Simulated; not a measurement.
# Run on MnRh (P4/mmm) — compressed by 5 % along z at fixed volume; anisotropy by the force theorem

Theory: DFT, LDA, all-electron PAW with datasets made for the crystal, scalar-relativistic.

Command: `dft run input.yaml --threads 2 --pin off --max-ram 4096MiB --backend cpu --events-out ev --progress --plain --runs-dir out`

```yaml
crystal:
  lattice:
    - [2.851121663, 0.0, 0.0]
    - [0.0, 2.851121663, 0.0]
    - [0.0, 0.0, 3.382]
  atoms:
    - { symbol: Mn, position: [0.0, 0.0, 0.0], spin: 3.2 }
    - { symbol: Rh, position: [0.5, 0.5, 0.5], spin: 0.3 }
magnetization:
  spin_polarized: true
kpoints:
  mp_grid: { grid: [11, 11, 9] }
scf:
  occupations: { method: fermi_dirac, width: 0.025 }
  lower_state_search: "off"
hamiltonian:
  xc: lda
  pseudopotentials: { kind: all_electron, datasets: crystal }
output:
  eigenvalues: false
  eigenstates:
    nscf_kmesh: { grid: [16, 16, 13] }
    top_band: c24
    magnetocrystalline_anisotropy:
      directions: [[0.0, 0.0, 1.0], [1.0, 0.0, 0.0], [0.70710678, 0.70710678, 0.0]]
```

The program prints:

```
settings of this run that can trade accuracy for cost: output.eigenvalues: false. Do not mix this run's numbers with those of runs without the same settings; the input reference describes each key
hamiltonian.pseudopotentials.datasets: crystal makes datasets for this crystal and solves the spheres of its atoms anew in each pass: cutoff 310.0 eV, the density's 1240.0 eV; for an error of 0.50 meV an atom under PBE, 1.0 meV for the cell; an energy difference from a run of another recipe may be off by several times the error for the cell, under r2SCAN by more, where some 0.1 meV an atom stays a …
Engine: dft
Pseudopotentials: kind: all_electron
Pseudopotential: Mn, paw, valence charge 15, recommended cutoff 310 eV (normal), crystal/all_electron/lda/scalar/gaussian/Mn, Koelling and Harmon's equation, gaussian nucleus
Pseudopotential: Rh, paw, valence charge 17, recommended cutoff 310 eV (normal), crystal/all_electron/lda/scalar/gaussian/Rh, Koelling and Harmon's equation, gaussian nucleus
Functional definition: SPW92
  exchange = slater_x
  correlation = pw_c
Crystal: 2 atoms, lattice volume = 27.492 Å³
Basis set: ecut = 310 eV, 353 PW (Γ)
Bands: 22, of which v1, the nominal top of the filled ones, is band 16 counted from 1 (15 counted from 0)
Symmetry: 16 space group operations
Space group: P4/mmm (ITA 123), of the structure as read, at distance tolerance 3.0e-5 Å
Magnetic group: BNS 123.339 (UNI 999), of the structure as read, at distance tolerance 3.0e-5 Å
k-points: 105 of 1089
Non-local potential: Mn, projectors of the file, l = 0: 2, l = 1: 2, l = 2: 2
Non-local potential: Rh, projectors of the file, l = 0: 2, l = 1: 2, l = 2: 2
PAW form: soft (Blöchl's): semilocal exchange-correlation on the pseudo side does not see the compensation charge
PAW one-centre angular grid: Mn, 590 points (default); XC on its mesh's 1917 points in the sphere
PAW one-centre angular grid: Rh, 590 points (default); XC on its mesh's 1869 points in the sphere
Initial density: superposition of atomic densities (chi_scale 0.1, normalization cell)
Starting moments: Σ|m| = 3.5 μB on 2 of 2 sites
Initial wavefunctions: pseudopotential atomic-orbital guess
Functional: x = slater, c = lda
iter 1 solved again at ethr=4.28e-2 eV; its pass at ethr=1.00e-1 eV (dr2=1.37e1 eV) is discarded
[...]
By the cutoff:   a pressure is off by up to 0.014 GPa (6 times that energy over an atom's volume, and 0.004 GPa: a bound that held against runs at twice the plane waves)
Past the cutoffs: a stress includes 0.0052 GPa for waves and charges beyond them
In the spheres:  the bands' charges fall short by 2.0e-6 e at most (sound up to 1e-3)
Fermi energy:    19.863034 eV
--- Per-component energies (eV) ---
  E_band       = -284.014757
  E_kinetic    = 327.378164
  E_local      = -2107.400199  (includes V_loc(G=0)·N_el)
  E_nonlocal   = -150.768687
  E_hartree    = 1147.796074
  E_xc         = -112.119461
  E_vxc        = -146.469978  (∫ρ·V_xc dr)
  E_paw        = -163439.275517  (= ΣΔE_a)
  E_vpaw       = -7756.831045  (= ΣTr[D̂ρ^β])
  E_ewald      = -4453.686518
  E_smearing   = -0.003944  (= −TS)
  E_closure    = 7254.482383  (closes the sum)
  Σ components = -161533.597705   (vs F -161533.597705, Δ=0.00e0)
  The terms above E_closure are by the made datasets' own strengths, without shells solved beside the bands.
--- Band table (eV; the first three rows and the last of 210) ---
  k-point 0 ↑: bands = ["-60.2480", "-58.5043", "-29.3525", "-29.2965", "-29.2965", "-26.4209", "-26.3508", "-26.3508", "11.7647", "14.3808", "14.6009", "17.0096", "17.0096", "17.9571", "18.1102", "19.1515", "20.0514", "20.3015", "20.3015", "25.0746", "30.3656"]
  k-point 1 ↑: bands = ["-60.2476", "-58.5045", "-29.3522", "-29.2957", "-29.2957", "-26.4271", "-26.3515", "-26.3515", "11.9592", "14.4745", "14.6846", "17.0595", "17.0595", "17.9877", "18.0083", "19.1082", "19.9875", "20.1027", "20.1027", "24.2380", "30.7763"]
  k-point 2 ↑: bands = ["-60.2466", "-58.5050", "-29.3514", "-29.2937", "-29.2937", "-26.4430", "-26.3533", "-26.3533", "12.5188", "14.7162", "14.9281", "17.2135", "17.2135", "17.6472", "18.1552", "18.9829", "19.6027", "19.6027", "19.8087", "22.4948", "31.9004"]
  k-point 104 ↓: bands = ["-58.2584", "-56.8065", "-26.3580", "-26.3498", "-26.2167", "-26.0492", "-26.0359", "-26.0203", "15.5826", "16.1323", "16.1777", "18.2576", "18.8810", "18.9307", "19.7080", "20.5616", "21.7579", "22.3647", "27.4614", "28.3821", "28.7004"]
settings of this run that can trade accuracy for cost: output.eigenvalues: false. Do not mix this run's numbers with those of runs without the same settings; the input reference describes each key
```

magnetocrystalline_anisotropy.tsv:

```
# direction_x	direction_y	direction_z	energy_mev	energy_tetrahedra_mev	beyond_first_order_mev	atom_0_mev	atom_1_mev	spread_mev	spread_tetrahedra_mev	orbital_0_along_direction_mub	orbital_1_along_direction_mub
# format = dft-magnetocrystalline-anisotropy/3
# nscf_kmesh_grid = 16 16 13
# nscf_kmesh_shift = 0 0 0
# n_bands = 40
# occupation_method = fermi_dirac
# smearing_width_ev = 0.025
# xc_rung = lda
# a1_ang = 2.8511 0 0
# a2_ang = 0 2.8511 0
# a3_ang = 0 0 3.382
# atom = 0 Mn 0 0 0
# atom = 1 Rh 0.5 0.5 0.5
# kernel_functional = own
# kernel_scale = 0.9923
# goldstone_residual = 0.0072616
# bands_end_over_fermi_ev = 38.02
# easy_direction_run = 1
# easy_direction_tetrahedra = 1
0	0	1	0	0	7.5666e-05	0	0	0	0	0.032785	-0.0041415
1	0	0	-0.0017714	-0.026448	0.00011861	0.1567	-0.14588	0.31177	0.40093	0.035021	-0.012868
0.70711	0.70711	0	0.0032792	-0.020678	0.00014028	0.15605	-0.13696	0.31576	0.40144	0.034995	-0.012753
```

Site moments (μB): Mn1 3.23, Rh2 0.26. Cell moment 3.61 μB.

The spread over coarser sub-meshes exceeds the differences between directions, so this mesh may not resolve the easy direction.

The magnetic group in the log treats spin as a scalar label, without spin–orbit coupling.

The runs typed with the search for lower states off end where their start leads. The program couldn't verify every level among the many empty bands that the force theorem sums over. None of this fixes the real material's magnetic order: only patterns that fit the cell were computed, at zero temperature, with a functional that can overstate moments.

It took 89 s on 2 threads of AMD EPYC 7R43 64-Core Processor (Zen 3), on a shared host, peak memory 1.3 GiB.
